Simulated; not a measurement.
# CdCO3: vibrations at Γ and dielectric response, part 2 of 2

Plane waves. The steps go on from the part before.

**3. Field response with r2SCAN**

This run takes the cell relaxed with r2SCAN (a = 4.943 Å, c = 16.296 Å).

File input.yaml:

```yaml
crystal:
  lattice:
    - [2.4716720928, 1.4270205482, 5.4318473025]
    - [-2.4716720928, 1.4270205482, 5.4318473025]
    - [0.0, -2.8540410962, 5.4318473025]
  atoms:
    - { symbol: Cd, position: [0.0, 0.0, 0.0] }
    - { symbol: Cd, position: [0.5, 0.5, 0.5] }
    - { symbol: C, position: [0.25, 0.25, 0.25] }
    - { symbol: C, position: [0.75, 0.75, 0.75] }
    - { symbol: O, position: [0.5101492304, 0.9898507696, 0.25] }
    - { symbol: O, position: [0.25, 0.5101492304, 0.9898507696] }
    - { symbol: O, position: [0.9898507696, 0.25, 0.5101492304] }
    - { symbol: O, position: [0.4898507696, 0.0101492304, 0.75] }
    - { symbol: O, position: [0.75, 0.4898507696, 0.0101492304] }
    - { symbol: O, position: [0.0101492304, 0.75, 0.4898507696] }
kpoints:
  mp_grid: { grid: [6, 6, 6] }
hamiltonian:
  xc: r2scan
scf:
  occupations: { method: fixed }
dielectric: {}
```

The run is started by

```bash
$ dft run input.yaml --threads 4 --pin off --max-ram 9216MiB --backend cpu --events-out ev --progress --plain --runs-dir out
```

What it wrote:

```text
Warning: RAYON_NUM_THREADS=4 ignored (pool sized by the plan → 4); use --threads N
Engine: dft, x86_64-unknown-linux-gnu
Pseudopotentials: kind: paw
Pseudopotential: Cd, paw, valence charge 20, recommended cutoff 500 eV (meta_gga), Cd.paw
Pseudopotential: C, paw, valence charge 4, recommended cutoff 500 eV (meta_gga), C.paw
Pseudopotential: O, paw, valence charge 6, recommended cutoff 500 eV (meta_gga), O.paw
Functional definition: r2SCAN
  parameter k0 = 0.174
  parameter k1 = 0.065
  parameter a1 = 4.9479
  exchange = r2scan_x(k0 = k0, k1 = k1, a1 = a1)
  correlation = r2scan_c
Crystal: 10 atoms, lattice volume = 114.953 Å³
Basis set: ecut = 500 eV, 2887 PW (Γ), exchange–correlation on 192×192×192 points (64 copies of the dense FFT grid, shifted against one another)
Bands: 52, of which v1, the nominal top of the filled ones, is band 42 counted from 1 (41 counted from 0)
Symmetry: 12 space group operations
k-points: 68 of 216 (irreducible under 2 space group operations, time reversal used)
Non-local potential: Cd, projectors of the file, l = 0: 3, l = 1: 2, l = 2: 2, l = 3: 1
Non-local potential: C, projectors of the file, l = 0: 2, l = 1: 2, l = 2: 1
Non-local potential: O, projectors of the file, l = 0: 2, l = 1: 2, l = 2: 1
PAW form: soft (Blöchl's): semilocal exchange-correlation on the pseudo side does not see the compensation charge
PAW frozen core: Cd, regenerated for the run's functional (the file was generated under x = pbe(κ = 0.804, μ = 0.2195149727645171), c = pbe(β = 0.06672455060314922))
PAW frozen core: C, regenerated for the run's functional (the file was generated under x = pbe(κ = 0.804, μ = 0.2195149727645171), c = pbe(β = 0.06672455060314922))
PAW frozen core: O, regenerated for the run's functional (the file was generated under x = pbe(κ = 0.804, μ = 0.2195149727645171), c = pbe(β = 0.06672455060314922))
PAW one-centre angular grid: Cd, 590 points (default); XC on 160 Gauss nodes
PAW one-centre angular grid: C, 302 points (default); XC on 239 of its mesh's 2573 points in the sphere
PAW one-centre angular grid: O, 302 points (default); XC on 160 Gauss nodes
Initial density: superposition of atomic densities (neutral atoms: chi_scale 0, normalization atom), corrected by the library's trained network
Initial wavefunctions: pseudopotential atomic-orbital guess
Functional: x = r2scan, c = r2scan; τ floored in thin density (d = 2e-4 eV/Å³)
SCF iter   1: F=—  HF=-20450.530609 eV  |F-HF|=—  |Δ(HF+E_count)|=         —  Δρ=1.07e-2  dr2=9.93e-2  dr2_τ=1.01e0  ethr=1.77e-3  ⟨swp⟩=5.6  Hψ=12328  notcnv=0  defer=537
preconditioner: auto → Resta (q_TF=auto, 2.589 Å⁻¹)  ε∞=4.0  [insulator: Δε(μ)=3.499 eV  Ē_g=16.512 eV  n_scr=34 (ndim 8)  ℏωp=28.6 eV  f_vac=0.072  ε∞_Penn≈4.0]
SCF iter   2: F=—  HF=-20450.672789 eV  |F-HF|=—  |Δ(HF+E_count)|=   1.42e-1  Δρ=5.36e-3  dr2=1.35e-2  dr2_τ=3.98e-3  ethr=1.18e-4  ⟨swp⟩=2.0  Hψ=6530  notcnv=0  defer=542
SCF iter   3: F=—  HF=-20450.672118 eV  |F-HF|=—  |Δ(HF+E_count)|=   6.70e-4  Δρ=1.59e-3  dr2=1.50e-3  dr2_τ=2.85e-4  ethr=1.61e-5  ⟨swp⟩=2.7  Hψ=5727  notcnv=0  defer=542
SCF iter   4: F=—  HF=-20450.672200 eV  |F-HF|=—  |Δ(HF+E_count)|=   8.18e-5  Δρ=2.97e-4  dr2=6.65e-5  dr2_τ=1.42e-5  ethr=1.79e-6  ⟨swp⟩=2.8  Hψ=5639  notcnv=0  defer=544
SCF iter   5: F=—  HF=-20450.672235 eV  |F-HF|=—  |Δ(HF+E_count)|=   3.48e-5  Δρ=6.56e-5  dr2=3.94e-6  dr2_τ=5.52e-7  ethr=7.92e-8  ⟨swp⟩=2.8  Hψ=5942  notcnv=0  defer=387
SCF iter   6: F=—  HF=-20450.672324 eV  |F-HF|=—  |Δ(HF+E_count)|=   8.94e-5  Δρ=2.30e-5  dr2=3.50e-7  dr2_τ=3.95e-8  ethr=4.69e-9  ⟨swp⟩=2.0  Hψ=4873  notcnv=0  defer=353
SCF iter   7: F=—  HF=-20450.672324 eV  |F-HF|=—  |Δ(HF+E_count)|=   8.85e-8  Δρ=4.01e-6  dr2=1.82e-8  dr2_τ=2.63e-9  ethr=4.16e-10  ⟨swp⟩=2.0  Hψ=5788  notcnv=0  defer=353
SCF iter   8: F=—  HF=-20450.672324 eV  |F-HF|=—  |Δ(HF+E_count)|=   8.94e-9  Δρ=1.28e-6  dr2=1.27e-9  dr2_τ=1.81e-10  ethr=2.17e-11  ⟨swp⟩=2.0  Hψ=5489  notcnv=0  defer=353
SCF iter   9: F=-20450.672324 eV  HF=-20450.672324 eV  |F-HF|=7.28e-12  |Δ(HF+E_count)|=  3.09e-10  Δρ=2.31e-7  dr2=4.24e-11  dr2_τ=5.89e-12  ethr=1.00e-12  ⟨swp⟩=11.9  Hψ=13773  notcnv=0
SCF 1 converged in 9 iterations: F = -20450.672324 eV  dr2 = 4.24e-11
NSCF: frozen V_eff on 5 k-points
DFPT response loops at Γ: preconditioner auto → Resta (q_TF=auto, 2.589 Å⁻¹)  ε∞=4.2 (no band partly filled); β = 1.00, the filter's whole step (`scf.mixing.beta` (0.50) is not read by the response loops at its default; to damp them type it under 1.00, their step now; it binds the ground state too); Broyden in place of MSR1
SCF converged after 9 iterations
Free energy (F): -20450.672324 eV
Harris-Foulkes:  -20450.672324 eV  (|F-HF|=7.28e-12)
Internal energy: -20450.672324 eV  (E = F + TS)
E sigma→0 (E₀):  -20450.672324 eV
Fermi energy:    6.790139 eV
--- Per-component energies (eV) ---
  E_band       = -1129.301426
  E_kinetic    = 2251.498919
  E_local      = -9308.959022  (includes V_loc(G=0)·N_el)
  E_nonlocal   = 415.268231
  E_hartree    = 4024.765889
  E_xc         = -865.185501
  E_vxc        = -1249.098203  (∫ρ·V_xc dr)
  E_paw        = -9382.601532  (= ΣΔE_a)
  E_vpaw       = -1370.842304  (= ΣTr[D̂ρ^β])
  E_aug_tail   = 0.006309  (compensation charges beyond the density's cutoff)
  E_vtau       = 83.292474  (kinetic-family band-sum trace: ∫τ·v_τ [+ j·A + Jᵃ·Aᵃ] dr)
  E_ewald      = -7584.094883
  E_core_change = -1.370734  (= ΣΔE_core)
  E_smearing   = -0.000000  (= −TS)
  E_closure    = -0.000000  (closes the sum)
  Σ components = -20450.672324   (vs F -20450.672324, Δ=0.00e0)
--- Band table (eV; the first three rows and the last of 68) ---
  k-point 0: bands = ["-96.0624", "-96.0623", "-56.2739", "-56.2739", "-56.2735", "-56.2735", "-56.2402", "-56.2392", "-16.6336", "-16.3596", "-13.2727", "-13.2727", "-13.1271", "-13.1271", "-2.4481", "-2.0749", "-1.2886", "-1.2886", "-0.8687", "-0.2211", "-0.2211", "-0.1214", "-0.1214", "0.3476", "0.3476", "0.5131", "0.5131", "0.5408", "0.8923", "1.3853", "2.3774", "2.3774", "4.2391", "4.2391", "4.8281", "4.8746", "4.8746", "5.4800", "5.4800", "5.5113", "5.8558", "5.8558", "10.2586", "11.7602", "12.4732", "15.4145", "16.2123", "17.3870", "17.3870", "17.9488", "17.9488", "18.6223"]
  k-point 1: bands = ["-96.0624", "-96.0623", "-56.2739", "-56.2739", "-56.2735", "-56.2735", "-56.2402", "-56.2393", "-16.5998", "-16.3678", "-13.2758", "-13.2685", "-13.1715", "-13.1467", "-2.3177", "-2.1967", "-1.1743", "-1.1395", "-0.7496", "-0.3380", "-0.2963", "-0.1948", "0.0415", "0.3372", "0.4072", "0.5238", "0.5370", "0.6097", "0.9206", "1.3724", "2.2928", "2.3047", "3.9290", "3.9723", "4.7084", "4.7616", "5.1713", "5.2309", "5.4665", "5.4784", "5.7428", "6.1304", "10.7372", "11.8298", "12.6264", "15.4932", "15.8901", "16.6895", "17.3482", "17.5388", "17.9086", "18.7859"]
  k-point 2: bands = ["-96.0623", "-96.0623", "-56.2738", "-56.2738", "-56.2736", "-56.2736", "-56.2400", "-56.2395", "-16.5208", "-16.3932", "-13.2890", "-13.2612", "-13.2490", "-13.1910", "-2.2611", "-2.1458", "-0.9858", "-0.9015", "-0.6520", "-0.5186", "-0.1558", "-0.0915", "0.2674", "0.3058", "0.3393", "0.4964", "0.6585", "0.7293", "1.0667", "1.3193", "1.9772", "2.0242", "3.4792", "3.5514", "4.3646", "4.5635", "4.8767", "5.3245", "5.4399", "5.5023", "5.9913", "6.4445", "11.7840", "12.0751", "12.8082", "14.4001", "16.0316", "16.4501", "16.7737", "17.2568", "17.7216", "17.9296"]
  k-point 67: bands = ["-96.0623", "-96.0623", "-56.2737", "-56.2737", "-56.2737", "-56.2737", "-56.2397", "-56.2397", "-16.4986", "-16.4986", "-13.2008", "-13.2008", "-13.2008", "-13.2008", "-2.3599", "-2.3599", "-0.9702", "-0.9702", "-0.9702", "-0.9702", "-0.0283", "-0.0283", "0.2282", "0.2282", "0.2282", "0.2282", "1.0780", "1.0780", "1.4297", "1.4297", "1.4297", "1.4297", "5.0655", "5.0655", "5.0655", "5.0655", "5.1797", "5.1797", "5.2380", "5.2380", "5.2380", "5.2380", "10.9845", "10.9845", "13.5326", "13.5326", "17.4974", "17.4974", "17.5681", "17.5681", "17.5681", "17.5681"]
--- Dielectric response (ions clamped): 2 representative field directions + reference, on 68 of 216 k-points (Σ response iterations 17) ---
  k mesh reduced under 2 symmetry operations, with k and −k counted as one. Each operation leaves every solved perturbation unchanged. A smaller set is not considered because the run solves the response to a homogeneous field
  ε∞ (high-frequency dielectric tensor):
        3.383615     0.000000     0.000000
       -0.000000     3.383615    -0.000000
        0.000000    -0.000000     2.619967
  Born effective charges Z* (e; rows j = field, columns β = displacement):
    site 0:
         2.58798    0.16699   -0.00000
        -0.16699    2.58798   -0.00000
         0.00000   -0.00000    2.42259
    site 1:
         2.58798   -0.16699    0.00000
         0.16699    2.58798   -0.00000
        -0.00000   -0.00000    2.42259
    site 2:
         3.41213   -0.00000    0.00000
        -0.00000    3.41213   -0.00000
         0.00000   -0.00000    0.19439
    site 3:
         3.41213   -0.00000    0.00000
         0.00000    3.41213   -0.00000
         0.00000   -0.00000    0.19439
    site 4:
        -2.78585   -0.00000    0.00000
        -0.00000   -1.21422   -0.26811
         0.00000   -0.20941   -0.87233
    site 5:
        -1.60713    0.68053    0.23219
         0.68053   -2.39294    0.13406
         0.18135    0.10470   -0.87233
    site 6:
        -1.60713   -0.68053   -0.23219
        -0.68053   -2.39294    0.13406
        -0.18135    0.10470   -0.87233
    site 7:
        -2.78585   -0.00000    0.00000
         0.00000   -1.21422   -0.26811
         0.00000   -0.20941   -0.87233
    site 8:
        -1.60713    0.68053    0.23219
         0.68053   -2.39294    0.13406
         0.18135    0.10470   -0.87233
    site 9:
        -1.60713   -0.68053   -0.23219
        -0.68053   -2.39294    0.13406
        -0.18135    0.10470   -0.87233
  Z* charge neutrality: 6.885e-5 e pre-enforcement
  k-mesh period / interband length: 29.7 Å / 1.20 Å = 24.80 at k = (0.0000, 0.0000, 0.0000), direct gap 4.403 eV — 14 or more, which is no proof of convergence
```

Wall time 2.4 min (4 threads of an x86-64 CPU, shared host); peak memory 3.2 GiB.

ε∞ along the axes: 3.38, 3.38, 2.62. Mean Born charges: Cd +2.53, C +2.34, O -1.62 e.

**4. Dielectric tensor and Born charges, PBE**

Edit input.yaml of step 3 so:

```diff
@@ -19,3 +19,3 @@
 hamiltonian:
-  xc: r2scan
+  xc: pbe
 scf:
```

The run is started by

```bash
$ dft run input.yaml --threads 4 --pin off --max-ram 9216MiB --backend cpu --events-out ev --progress --plain --runs-dir out
```

What it wrote:

```text
Warning: RAYON_NUM_THREADS=4 ignored (pool sized by the plan → 4); use --threads N
[... 5 set-up lines as earlier in the session ...]
Functional definition: PBE
  parameter kappa = 0.804
  parameter beta = 0.06672455060314922
  exchange = pbe_x(kappa = kappa, mu = beta*pi^2/3)
  correlation = pbe_c(beta = beta)
Crystal: 10 atoms, lattice volume = 114.953 Å³
Basis set: ecut = 420 eV, 2251 PW (Γ), exchange–correlation on 96×96×96 points (8 copies of the dense FFT grid, shifted against one another)
Bands: 52, of which v1, the nominal top of the filled ones, is band 42 counted from 1 (41 counted from 0)
[... 1 set-up line as earlier in the session ...]
k-points: 68 of 216 (irreducible under 2 space group operations, time reversal used)
[... 9 set-up lines as earlier in the session ...]
Functional: x = pbe(κ = 0.804, μ = 0.2195149727645171), c = pbe(β = 0.06672455060314922)
SCF iter   1: F=—  HF=-20414.038304 eV  |F-HF|=—  |Δ(HF+E_count)|=         —  Δρ=1.26e-3  dr2=4.47e-4  ethr=1.77e-3  ⟨swp⟩=5.6  Hψ=12239  notcnv=0  defer=535
preconditioner: auto → Resta (q_TF=auto, 2.589 Å⁻¹)  ε∞=4.4  [insulator: Δε(μ)=2.890 eV  Ē_g=15.475 eV  n_scr=34 (ndim 8)  ℏωp=28.6 eV  f_vac=0.072  ε∞_Penn≈4.4]
SCF iter   2: F=—  HF=-20414.040227 eV  |F-HF|=—  |Δ(HF+E_count)|=   1.92e-3  Δρ=6.43e-4  dr2=1.02e-4  ethr=5.32e-7  ⟨swp⟩=3.0  Hψ=8361  notcnv=0  defer=544
SCF iter   3: F=—  HF=-20414.041123 eV  |F-HF|=—  |Δ(HF+E_count)|=   8.96e-4  Δρ=1.51e-4  dr2=1.47e-5  ethr=1.22e-7  ⟨swp⟩=2.0  Hψ=5608  notcnv=0  defer=544
SCF iter   4: F=—  HF=-20414.041150 eV  |F-HF|=—  |Δ(HF+E_count)|=   2.73e-5  Δρ=5.53e-5  dr2=2.49e-6  ethr=1.75e-8  ⟨swp⟩=2.0  Hψ=5494  notcnv=0  defer=395
SCF iter   5: F=—  HF=-20414.041049 eV  |F-HF|=—  |Δ(HF+E_count)|=   1.01e-4  Δρ=1.97e-5  dr2=3.78e-7  ethr=2.96e-9  ⟨swp⟩=2.0  Hψ=5494  notcnv=0  defer=364
SCF iter   6: F=—  HF=-20414.041050 eV  |F-HF|=—  |Δ(HF+E_count)|=   7.96e-7  Δρ=5.01e-6  dr2=2.03e-8  ethr=4.50e-10  ⟨swp⟩=2.0  Hψ=5480  notcnv=0  defer=364
SCF iter   7: F=—  HF=-20414.041050 eV  |F-HF|=—  |Δ(HF+E_count)|=   4.46e-8  Δρ=1.78e-6  dr2=2.43e-9  ethr=2.42e-11  ⟨swp⟩=2.0  Hψ=5902  notcnv=0  defer=364
SCF iter   8: F=—  HF=-20414.041050 eV  |F-HF|=—  |Δ(HF+E_count)|=  4.66e-10  Δρ=6.20e-7  dr2=2.31e-10  ethr=2.90e-12  ⟨swp⟩=2.0  Hψ=5835  notcnv=0  defer=364
SCF iter   9: F=-20414.041050 eV  HF=-20414.041050 eV  |F-HF|=0.00e0  |Δ(HF+E_count)|=  2.11e-10  Δρ=8.10e-8  dr2=6.20e-12  ethr=1.00e-12  ⟨swp⟩=11.3  Hψ=12758  notcnv=0
SCF 1 converged in 9 iterations: F = -20414.041050 eV  dr2 = 6.20e-12
NSCF: frozen V_eff on 5 k-points
DFPT response loops at Γ: preconditioner auto → Resta (q_TF=auto, 2.589 Å⁻¹)  ε∞=4.6 (no band partly filled); β = 1.00, the filter's whole step (`scf.mixing.beta` (0.50) is not read by the response loops at its default; to damp them type it under 1.00, their step now; it binds the ground state too); Broyden in place of MSR1
SCF converged after 9 iterations
Free energy (F): -20414.041050 eV
Harris-Foulkes:  -20414.041050 eV  (|F-HF|=0.00e0)
Internal energy: -20414.041050 eV  (E = F + TS)
E sigma→0 (E₀):  -20414.041050 eV
Fermi energy:    7.240487 eV
--- Per-component energies (eV) ---
  E_band       = -1043.472658
  E_kinetic    = 2246.829469
  E_local      = -9302.917518  (includes V_loc(G=0)·N_el)
  E_nonlocal   = 417.196497
  E_hartree    = 4017.968594
  E_xc         = -886.885353
  E_vxc        = -1120.006734  (∫ρ·V_xc dr)
  E_paw        = -9322.152742  (= ΣΔE_a)
  E_vpaw       = -1320.526330  (= ΣTr[D̂ρ^β])
  E_aug_tail   = 0.014886  (compensation charges beyond the density's cutoff)
  E_ewald      = -7584.094883
  E_smearing   = -0.000000  (= −TS)
  E_closure    = 0.000000  (closes the sum)
  Σ components = -20414.041050   (vs F -20414.041050, Δ=0.00e0)
--- Band table (eV; the first three rows and the last of 68) ---
  k-point 0: bands = ["-92.9889", "-92.9889", "-54.1054", "-54.1054", "-54.1050", "-54.1050", "-54.0710", "-54.0700", "-15.1029", "-14.8251", "-11.8384", "-11.8384", "-11.6928", "-11.6928", "-1.7030", "-1.2726", "-0.6907", "-0.6907", "-0.3246", "0.3306", "0.3306", "0.4759", "0.4759", "0.8947", "0.8947", "1.0673", "1.0673", "1.0918", "1.4128", "1.8733", "2.9347", "2.9347", "4.6754", "4.6754", "5.2219", "5.3511", "5.3511", "5.9473", "5.9473", "5.9690", "6.2939", "6.2939", "10.1299", "11.5196", "12.3181", "15.2000", "15.8055", "17.0401", "17.0401", "17.5656", "17.5656", "18.2815"]
  k-point 1: bands = ["-92.9889", "-92.9889", "-54.1054", "-54.1054", "-54.1050", "-54.1050", "-54.0710", "-54.0701", "-15.0687", "-14.8335", "-11.8416", "-11.8342", "-11.7383", "-11.7126", "-1.5690", "-1.4162", "-0.5805", "-0.5381", "-0.1989", "0.2444", "0.2563", "0.3958", "0.5986", "0.8838", "0.9537", "1.0759", "1.0932", "1.1682", "1.4485", "1.8832", "2.8304", "2.8623", "4.3619", "4.3951", "5.1893", "5.2380", "5.5914", "5.6910", "5.9303", "5.9316", "6.1802", "6.5776", "10.6010", "11.5875", "12.4640", "15.1604", "15.6227", "16.3800", "17.0296", "17.1979", "17.5403", "18.4243"]
  k-point 2: bands = ["-92.9889", "-92.9889", "-54.1053", "-54.1053", "-54.1051", "-54.1051", "-54.0708", "-54.0703", "-14.9887", "-14.8594", "-11.8557", "-11.8279", "-11.8165", "-11.7571", "-1.4925", "-1.3914", "-0.3957", "-0.3130", "-0.0683", "0.0429", "0.3801", "0.4873", "0.8114", "0.8577", "0.8865", "1.0486", "1.2212", "1.2908", "1.6032", "1.8620", "2.4910", "2.5823", "3.9111", "3.9800", "4.8480", "5.0418", "5.3349", "5.7690", "5.8926", "5.9519", "6.4361", "6.8971", "11.6055", "11.8322", "12.6213", "14.0911", "15.7608", "16.1851", "16.5291", "16.9474", "17.3803", "17.6010"]
  k-point 67: bands = ["-92.9889", "-92.9889", "-54.1052", "-54.1052", "-54.1052", "-54.1052", "-54.0705", "-54.0705", "-14.9660", "-14.9660", "-11.7665", "-11.7665", "-11.7665", "-11.7665", "-1.6042", "-1.6042", "-0.3796", "-0.3796", "-0.3796", "-0.3796", "0.5203", "0.5203", "0.7817", "0.7817", "0.7817", "0.7817", "1.6048", "1.6048", "1.9833", "1.9833", "1.9833", "1.9833", "5.5201", "5.5201", "5.5201", "5.5201", "5.6058", "5.6058", "5.6974", "5.6974", "5.6974", "5.6974", "10.7807", "10.7807", "13.3444", "13.3444", "17.2045", "17.2045", "17.2210", "17.2210", "17.2210", "17.2210"]
--- Dielectric response (ions clamped): 2 representative field directions + reference, on 68 of 216 k-points (Σ response iterations 18) ---
  k mesh reduced under 2 symmetry operations, with k and −k counted as one. Each operation leaves every solved perturbation unchanged. A smaller set is not considered because the run solves the response to a homogeneous field
  ε∞ (high-frequency dielectric tensor):
        3.637427     0.000000     0.000000
       -0.000000     3.637427    -0.000000
        0.000000    -0.000000     2.758042
  Born effective charges Z* (e; rows j = field, columns β = displacement):
    site 0:
         2.62587    0.16705   -0.00000
        -0.16705    2.62587   -0.00000
         0.00000   -0.00000    2.44645
    site 1:
         2.62587   -0.16705    0.00000
         0.16705    2.62587   -0.00000
        -0.00000   -0.00000    2.44645
    site 2:
         3.42259    0.00000    0.00000
         0.00000    3.42259   -0.00000
         0.00000   -0.00000    0.12157
    site 3:
         3.42259    0.00000    0.00000
         0.00000    3.42259   -0.00000
         0.00000   -0.00000    0.12157
    site 4:
        -2.83948    0.00000    0.00000
         0.00000   -1.19283   -0.28531
         0.00000   -0.21288   -0.85601
    site 5:
        -1.60449    0.71302    0.24709
         0.71302   -2.42782    0.14266
         0.18436    0.10644   -0.85601
    site 6:
        -1.60449   -0.71302   -0.24709
        -0.71302   -2.42782    0.14266
        -0.18436    0.10644   -0.85601
    site 7:
        -2.83948    0.00000    0.00000
         0.00000   -1.19283   -0.28531
         0.00000   -0.21288   -0.85601
    site 8:
        -1.60449    0.71302    0.24709
         0.71302   -2.42782    0.14266
         0.18436    0.10644   -0.85601
    site 9:
        -1.60449   -0.71302   -0.24709
        -0.71302   -2.42782    0.14266
        -0.18436    0.10644   -0.85601
  Z* charge neutrality: 8.652e-5 e pre-enforcement
  k-mesh period / interband length: 29.7 Å / 1.26 Å = 23.58 at k = (0.0000, 0.0000, 0.0000), direct gap 3.836 eV — 14 or more, which is no proof of convergence
```

Wall time 71 s (4 threads of an x86-64 CPU, shared host); peak memory 1.7 GiB.

The clamped-ion dielectric constant is 3.64, 3.64, 2.76. Mean Born charges: Cd +2.57, C +2.32, O -1.63 e.

**5. Outcome**

What follows sums up all 2 parts.

```
                                quantity                         value
           ε∞, PBEsol at the PBEsol cell              3.72, 3.72, 2.81
           ε∞, r2SCAN at the r2SCAN cell              3.38, 3.38, 2.62
              ε∞, PBE at the r2SCAN cell              3.64, 3.64, 2.76
Born charges (mean of the diagonal), PBE  Cd +2.57, C +2.32, O -1.63 e
                           optical modes               90 to 1386 cm⁻¹
        highest mode with the LO–TO term                     1523 cm⁻¹
              static dielectric constant              10.1, 10.1, 11.1
```

What this shows: ε∞ averages 3.3 in PBE, so the refractive index well below the gap is about 1.83 at that level. PBE screens more (3.34 for PBE, 3.13 for r2SCAN), in step with its smaller gap on the mesh (2.89 and 3.47 eV). The tensor is anisotropic: its diagonal spans 2.76 to 3.64. The ions raise the dielectric constant from 3.4 to 10.4, so the lattice does most of the static screening. All zone-centre modes are real; only Γ was computed.

The gaps are Kohn-Sham values of a semilocal functional, not quasiparticle or optical gaps. Such gaps usually fall short of the measured ones.
